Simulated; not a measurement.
What a change of settings does to a run on Na2Te

The cell is COD entry 1010877, as deposited and not checked against the literature; nothing was relaxed. It differs from other determinations.

First run: DFT, PBE, all-electron LAPW, non-relativistic.

Command: `dft run input.yaml --threads 1 --pin off --max-ram 4096MiB --backend cpu --events-out ev --progress --plain --runs-dir out` The run took 11 s on 1 thread of Intel(R) Xeon(R) Processor @ 2.70GHz (shared host), peak memory 0.34 GiB.

```yaml
crystal:
  lattice:
    - [0.0, 3.657, 3.657]
    - [3.657, 0.0, 3.657]
    - [3.657, 3.657, 0.0]
  atoms:
    - { symbol: Na, position: [0.25, 0.25, 0.25] }
    - { symbol: Na, position: [0.75, 0.75, 0.75] }
    - { symbol: Te, position: [0.0, 0.0, 0.0] }
kpoints:
  mp_grid: { grid: [8, 8, 8] }
  band_path:
    path:
      - [0.0, 0.0, 0.0]
      - [0.5, 0.0, 0.5]
      - [0.625, 0.25, 0.625]
      - [0.375, 0.375, 0.75]
      - [0.0, 0.0, 0.0]
      - [0.5, 0.5, 0.5]
      - [0.5, 0.25, 0.75]
      - [0.5, 0.0, 0.5]
    npoints: 5
scf:
  occupations: { method: fermi_dirac, width: 0.03 }
hamiltonian:
  xc: pbe
  pseudopotentials:
    kind: all_electron
    lapw: { basis_error: 0.0005 }
    relativity: none
output:
  forces: true
  stress: true
  eigenvalues: true
```

Result: converged; pressure 0.41 GPa; gap on the k mesh 2.53 eV; 7 SCF iterations.

No spin–orbit coupling, which matters for the heavy atoms here.

A second run of a changed input logged this at its end:

```
Error: inconsistent input (scf.n_extra_bands, scf.occupations.method): n_bands = 21 leaves no empty band above the 21 bands per channel that the deck's 42 electrons occupy, and the occupations search for the Fermi level (a smearing at a finite width, or tetrahedra): a level found among occupied bands alone can fill a metal as an insulator; raise scf.n_extra_bands until at least 22 bands are solved (omitted, it auto-derives to 29) (see scf.n_extra_bands in the input reference)
```

What was wrong with the input?

Too few bands, by this change (others could give a like log):
```diff
@@ -22,5 +22,7 @@
     npoints: 5
 scf:
-  occupations: { method: fermi_dirac, width: 0.03 }
+  occupations: { method: fermi_dirac, width: 0.3 }
+  n_extra_bands: 0
+  max_iter: 60
 hamiltonian:
   xc: pbe
```
